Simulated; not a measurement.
**An input for SnI4**

```yaml
crystal:
  lattice:
    - [12.61586996, 0.0, 0.0]
    - [0.0, 12.61586996, 0.0]
    - [0.0, 0.0, 12.61586996]
  atoms:
    - { symbol: Sn, position: [0.1317022, 0.1317022, 0.1317022], spin: 2.0 }
    - { symbol: Sn, position: [0.3682978, 0.8682978, 0.6317022] }
    - { symbol: Sn, position: [0.6317022, 0.3682978, 0.8682978] }
    - { symbol: Sn, position: [0.8682978, 0.6317022, 0.3682978] }
    - { symbol: Sn, position: [0.8682978, 0.8682978, 0.8682978] }
    - { symbol: Sn, position: [0.6317022, 0.1317022, 0.3682978] }
    - { symbol: Sn, position: [0.3682978, 0.6317022, 0.1317022] }
    - { symbol: Sn, position: [0.1317022, 0.3682978, 0.6317022] }
    - { symbol: I, position: [0.25461201, 0.25461201, 0.25461201] }
    - { symbol: I, position: [0.24538799, 0.74538799, 0.75461201] }
    - { symbol: I, position: [0.75461201, 0.24538799, 0.74538799] }
    - { symbol: I, position: [0.74538799, 0.75461201, 0.24538799] }
    - { symbol: I, position: [0.74538799, 0.74538799, 0.74538799] }
    - { symbol: I, position: [0.75461201, 0.25461201, 0.24538799] }
    - { symbol: I, position: [0.24538799, 0.75461201, 0.25461201] }
    - { symbol: I, position: [0.25461201, 0.24538799, 0.75461201] }
    - { symbol: I, position: [0.01337863, 0.00411796, 0.2551588] }
    - { symbol: I, position: [0.2551588, 0.01337863, 0.00411796] }
    - { symbol: I, position: [0.00411796, 0.2551588, 0.01337863] }
    - { symbol: I, position: [0.49588204, 0.7448412, 0.51337863] }
    - { symbol: I, position: [0.7551588, 0.48662137, 0.99588204] }
    - { symbol: I, position: [0.99588204, 0.7551588, 0.48662137] }
    - { symbol: I, position: [0.2448412, 0.98662137, 0.50411796] }
    - { symbol: I, position: [0.7448412, 0.51337863, 0.49588204] }
    - { symbol: I, position: [0.50411796, 0.2448412, 0.98662137] }
    - { symbol: I, position: [0.51337863, 0.49588204, 0.7448412] }
    - { symbol: I, position: [0.98662137, 0.50411796, 0.2448412] }
    - { symbol: I, position: [0.48662137, 0.99588204, 0.7551588] }
    - { symbol: I, position: [0.98662137, 0.99588204, 0.7448412] }
    - { symbol: I, position: [0.7448412, 0.98662137, 0.99588204] }
    - { symbol: I, position: [0.99588204, 0.7448412, 0.98662137] }
    - { symbol: I, position: [0.50411796, 0.2551588, 0.48662137] }
    - { symbol: I, position: [0.2448412, 0.51337863, 0.00411796] }
    - { symbol: I, position: [0.00411796, 0.2448412, 0.51337863] }
    - { symbol: I, position: [0.7551588, 0.01337863, 0.49588204] }
    - { symbol: I, position: [0.2551588, 0.48662137, 0.50411796] }
    - { symbol: I, position: [0.49588204, 0.7551588, 0.01337863] }
    - { symbol: I, position: [0.48662137, 0.50411796, 0.2551588] }
    - { symbol: I, position: [0.01337863, 0.49588204, 0.7551588] }
    - { symbol: I, position: [0.51337863, 0.00411796, 0.2448412] }
kpoints:
  mp_grid: { grid: [3, 3, 3] }
scf:
  occupations: { method: fermi_dirac, width: 0.02 }
  max_iter: 80
hamiltonian:
  xc: pbe
  pseudopotentials: { kind: paw }
output:
  forces: true
  stress: true
  populations: true
  efg:
    quadrupole_moments_barn: { Sn: -0.132, I: -0.68822 }
    contact_densities: true
```

The quadrupole moment typed for Sn is that of the 23.9 keV Mössbauer state of ¹¹⁹Sn; the ground state has I = 1/2 and no quadrupole moment.

```sh
dft run input.yaml --threads 4 --pin off --max-ram 10240MiB --backend cpu --events-out ev --progress --plain --runs-dir out
```

Question: Does this calculation finish, and if not, why?

Answer: The input was rejected before any iteration. The input holds a moment without spin polarisation. The program says:

```
Error: inconsistent input (magnetization.spin_polarized): false but per-atom `spin:`, `per_species`, `initial_magnetization`, `magnetic_field`, or `spin_locking` is set
```

Against a sound input the change was `crystal.atoms[0].spin`: not typed → 2.0; `scf.max_iter`: not typed → 80.

With the sound settings the run converges and gives V_zz (10²¹ V/m²) Sn -0.50 (η 0.00), I9 86.5 (η 0.00), I17 84.5 (η 0.01); a site carries the number of its first atom in the input. Without spin–orbit coupling the gradients at and beside I can be off by some per cent, at some sites by more.
